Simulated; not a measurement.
## TaRu (P4/mmm), a vibration from a frozen displacement

Computed with DFT PBEsol, scalar-relativistic, plane waves, PAW. Cutoff 420 eV, Γ-centred 16×16×14 k-points, Gaussian smearing of 0.15 eV. Spin–orbit coupling is left out, which matters for the heavy elements here. No spin polarisation. Energies are free energies at this smearing, counted from the undisturbed cell; pressure is positive in compression.

Reference structure (as given, not relaxed at this level; it stands at -5.2 GPa, and it needn't be the usual structure):

```
CELL_PARAMETERS angstrom
3.05300 0.00000 0.00000
0.00000 3.05300 0.00000
0.00000 0.00000 3.38900
ATOMIC_POSITIONS crystal
Ta 0.50000 0.50000 0.50000
Ru 0.00000 0.00000 0.00000
```

Every Ru atom is moved by x along the Cartesian unit vector (0.577, 0.577, 0.577); the cell and all other atoms stay fixed. The cell's volume is 31.59 Å³; the moved atoms weigh 101.070 u together and the others 180.948 u. Some rows repeat others by symmetry and weren't run.

```csv
x (Å),ΔE (meV/cell),total force on the moved atoms along the move (eV/Å),pressure (GPa)
-0.1000,24.52,0.4981,-4.4219
-0.0875,18.70,0.4326,-4.5967
-0.0750,13.70,0.3684,-4.7476
-0.0625,9.49,0.3053,-4.8747
-0.0500,6.06,0.2432,-4.9786
-0.0375,3.41,0.1819,-5.0593
-0.0250,1.51,0.1211,-5.1169
-0.0125,0.38,0.0605,-5.1514
0.0000,0.00,0.0000,-5.1630
0.0125,0.38,-0.0605,-5.1514
0.0250,1.51,-0.1211,-5.1169
0.0375,3.41,-0.1819,-5.0593
0.0500,6.06,-0.2432,-4.9786
0.0625,9.49,-0.3053,-4.8747
0.0750,13.70,-0.3684,-4.7476
0.0875,18.70,-0.4326,-4.5967
0.1000,24.52,-0.4981,-4.4219
```

Question: What frequency belongs to this motion?

Answer: The force constant is k = −dF/dx = 4.841 eV/Å², from the parabola through x = -0.0125, 0 and 0.0125. In every cell the moved atoms swing against the rest, so the mass is μ = m₁m₂/(m₁ + m₂) = 64.848 u, and ν̃ = 521.5 cm⁻¹ × √(|k|/μ) = 142 cm⁻¹, at this cell's pressure of -5.2 GPa. The pattern needn't be a normal mode: ν̃² is then a weighted mean of the squared nonzero frequencies at the zone centre of this cell, so it lies between the lowest and the highest of them.

Question: How far does the harmonic law reach?

Answer: At x = -0.100 Å, kx²/2 = 24.20 meV against the computed 24.52 meV (+1.3 %): the well is still close to harmonic there.

In a metal these slopes depend on the k mesh and the smearing.

Cost: 9 of the runs behind this (PBEsol single point; inputs of 2 atoms) took 11 to 74 s of wall time each (median 71 s), on one thread of Arm Neoverse V2 or Intel Xeon at 2.5 GHz (Skylake/Cascade Lake). Launch command: `dft run input.yaml --threads 1 --pin off --max-ram 2560MiB --backend cpu --events-out ev --progress --plain --runs-dir out`. The hosts were shared, and the program was a development build.
